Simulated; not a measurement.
Runs of the program on PbS (Galena). The structure is cubic, space group Fm-3m (No. 225). Conventional cell: a = 5.931 Å, b = 5.931 Å, c = 5.931 Å, α = 90.00°, β = 90.00°, γ = 90.00°. Around Pb (site symmetry m-3m) lie 6 S at 2.97 Å. S (site symmetry m-3m) has 6 Pb at 2.97 Å as nearest neighbours.

| task | level | potentials or basis | cell | k mesh | cutoff (eV) | gap on the mesh (eV) | pressure (GPa) | V0 of scaled cells (Å³/atom) | relaxed volume (Å³/atom) | B0 (GPa) |
| --- | --- | --- | --- | --- | --- | --- | --- | --- | --- | --- |
| equation of state | PBE | built-in PAW accurate | as given | 8 × 8 × 8 | 700 | - | - | (c) | - | 53 |
| relaxation of cell and atoms | r2SCAN+D4 | built-in PAW | relaxed | 8 × 8 × 8 | 500 | 0.65 | 0.0 | - | (a) | - |
| equation of state | PBE | PseudoDojo stringent | as given | 8 × 8 × 8 | 1197 | - | - | 27.09 | - | 53 |
| relaxation of cell and atoms | RPBE+D3(BJ) | built-in PAW | relaxed | 8 × 8 × 8 | 420 | - | 0.0 | - | 21.74 | - |
| single point | PBE | built-in PAW | as given | 6 × 6 × 6 | 420 | 0.36 | (b) | - | - | - |
| relaxation of cell and atoms | revPBE | built-in PAW | relaxed | 8 × 8 × 8 | 420 | 0.65 | 0.0 | - | 27.84 | - |
| relaxation of cell and atoms | BLYP+D3(BJ) | built-in PAW | relaxed | 8 × 8 × 8 | 420 | 0.55 | 0.0 | - | 26.55 | - |

Alike in all rows: no spin polarisation; smearing fermi-dirac 0.05 eV.

Q: Estimate the missing entries.

A: (a) 26.35; (b) 2.2; (c) 27.13.

Caveats: the plane-wave basis is chosen anew once the cell has moved, so the energies of steps on either side of that aren't comparable (some runs); spin-orbit coupling is left out, which as a rule narrows the gap of such compounds by several tenths of an eV (some runs); the PAW data sets come from PBE, with cores solved anew for the run's functional, which leaves a small shift of forces and pressure (some runs); the volume moved by over 15 % (some runs); the volume moved by -17 % from the deposited cell, more than functionals usually miss (some runs).

A k mesh can miss the band edges, and the runs leave out spin-orbit coupling on Pb.

Wall-clock times with 2 atoms in the input: PBE single point, 0.57 s; BLYP+D3(BJ) cell relaxation, 2.9 s; revPBE cell relaxation, 3.4 s; RPBE+D3(BJ) cell relaxation, 4.1 s; r2SCAN+D4 cell relaxation, 7 s; PBE equation of state (2 runs), 17 to 24 s each. They ran on 2 threads of Arm Neoverse V1. This isn't a like-for-like benchmark. The hosts were shared with other jobs. The program was a development build.
